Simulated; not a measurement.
A run of the program is set up as follows.

The input input.yaml:

```yaml
crystal:
  lattice:
    - [4.0, 0.0, 0.0]
    - [0.0, 4.0, 0.0]
    - [0.0, 0.0, 4.0]
  atoms:
    - { symbol: Pt, position: [0.5, 0.5, 0.0] }
    - { symbol: Pt, position: [0.5, 0.0, 0.5] }
    - { symbol: Pt, position: [0.0, 0.5, 0.5] }
    - { symbol: Sn, position: [0.0, 0.0, 0.0] }
hamiltonian:
  xc: pbesol
  pseudopotentials: { kind: paw }
kpoints:
  mp_grid: { grid: [7, 7, 7] }
scf:
  occupations: { method: fermi_dirac, width: 0.05 }
output:
  forces: true
  stress: true
  eigenvalues: true
relax:
  f_tol: 0.01
  max_steps: 40
  cell: { stress_tol: 0.05, p_target: 30.0 }
```

Potentials or basis: built-in PAW.

The run is started by

```console
$ dft run input.yaml --threads 2 --pin off --max-ram 5632MiB --backend cpu --events-out ev --progress --plain --runs-dir out
```

Question: Estimate the relaxed cell.

Answer: a = 3.875 Å, b = 3.875 Å, c = 3.875 Å, α = 90.00°, β = 90.00°, γ = 90.00°.

Question: Predict the relaxed volume.

Answer: 14.54 Å³/atom.

Question: Estimate the space group after relaxing (to 0.05 Å).

Answer: Pm-3m (No. 221).

Question: Predict the band gap on the k mesh.

Answer: None (metal or under the smearing width).

Step by step:
```tsv
step	energy change (eV)	largest force (eV/Å)	volume (Å³)
1	0.0000	0.0000	64.00
2	1.2989	0.0000	55.09
3	0.4113	0.0000	58.74
4	0.5093	0.0000	58.18
5	0.5121	0.0000	58.16
6	0.5163	0.0000	58.16
```

Caveat: the plane-wave basis is chosen anew once the cell has moved, so the energies of steps on either side of that aren't comparable; the PAW data sets come from PBE, with cores solved anew for the run's functional, which leaves a small shift of forces and pressure. The run has no spin-orbit coupling, so splittings on Pt are missing.

Run time: the PBEsol cell relaxation behind this (4 atoms in its input) needed 5.2 s of wall time on 2 threads of Intel Xeon 6975P-C (Granite Rapids), with a peak memory of 0.41 GiB. The host was shared, so the time is rough. The program was a development build.
